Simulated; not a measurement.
## RbLaS₂ (R-3m): several responses side by side

The conventional cell has a = 4.267 Å, b = 4.267 Å, c = 22.625 Å, α = 90.00°, β = 90.00°, γ = 120.00°. Rb (atom 1) is surrounded by 6 S at 3.35 Å. La (atom 2) has 6 S at 2.89 Å as nearest neighbours. S (atom 3) is surrounded by 3 La at 2.89 Å.

The program runs use the cell relaxed by PAW under their functional.

Question: What are its gap and electron mass? (PBEsol, all-electron LAPW, scalar-relativistic; a = 4.267, c = 22.625 Å; k mesh 6×6×6, fixed occupations, basis error target 1 meV/atom)

Answer: Kohn-Sham band edges (the gap between refined extrema, the direct gap on the fine mesh): gap = 2.52 eV, least direct gap = 2.71 eV, electron conductivity mass = 0.647 mₑ, ε∞ without local fields (PAW) = 5.50.

Question: How stiff is it? (PBEsol, all-electron LAPW, scalar-relativistic; a = 4.267, c = 22.625 Å; k mesh 6×6×6, strains of ±0.005, fixed occupations, basis error target 1 meV/atom)

Answer: Elastic moduli (Hill averages, relaxed ions; θ_D from sound speeds over directions): B = 40.5 GPa, G = 23.0 GPa, C11 = 80.1 GPa, C33 = 61.0 GPa, C44 = 21.9 GPa, ν = 0.261, θ_D = 253 K.

Question: How does it vibrate? (PBEsol, all-electron LAPW, scalar-relativistic; a = 4.267, c = 22.625 Å; k mesh 6×6×6, fixed occupations, basis error target 1 meV/atom; q mesh 1×1×1)

Answer: Harmonic phonons by finite displacements (no LO-TO term; negative means unstable): highest mode = 238 cm⁻¹, lowest optical at Γ = 68.5 cm⁻¹.

Question: How does it screen a field? (PBEsol, PAW on the program's default frozen-core files (fitted under PBE), scalar-relativistic; a = 4.267, c = 22.625 Å; k mesh 6×6×6, fixed occupations, cutoff 420 eV)

Answer: Dielectric response and Born charges by linear response (direction means): ε∞ = 4.82, largest |Z*| = 3.65 e, ε₀ = 12.6.

Question: How much do local fields and the kernel change ε∞?

Answer: From 5.50 (independent particles) to 4.82 (linear response), -12 %. The two sums use different k meshes, so a part of a few per cent can be the mesh's.

Keep in mind: no spin-orbit coupling on heavy atoms (band edges); semilocal gaps are low, and light masses and ε∞ follow the gap (band edges); zone-boundary modes aren't tested (phonons, field response); frozen-core PAW files fitted under PBE, their cores solved anew for the functional of the run (field response); semilocal gaps are low, so ε∞ comes out large.

Run times: 6 of the runs behind this took 12 s to 9 min of wall time each (median 4.7 min), on 1 to 2 threads of various Arm Neoverse and Intel Xeon processors. For example: PBEsol band structure (2 runs, 4 atoms), 70 to 95 s each on 2 threads; PBEsol phonon run (2 runs), 7.8 to 8.1 min each on one thread; PBEsol elastic-constant run (4 atoms), 9 min on 2 threads. Launch command of the longest: `dft run input.yaml --threads 2 --pin off --max-ram 5120MiB --backend cpu --events-out ev --progress --plain --runs-dir out`. This isn't a like-for-like benchmark. The hosts were shared with other jobs. The program was a development build.
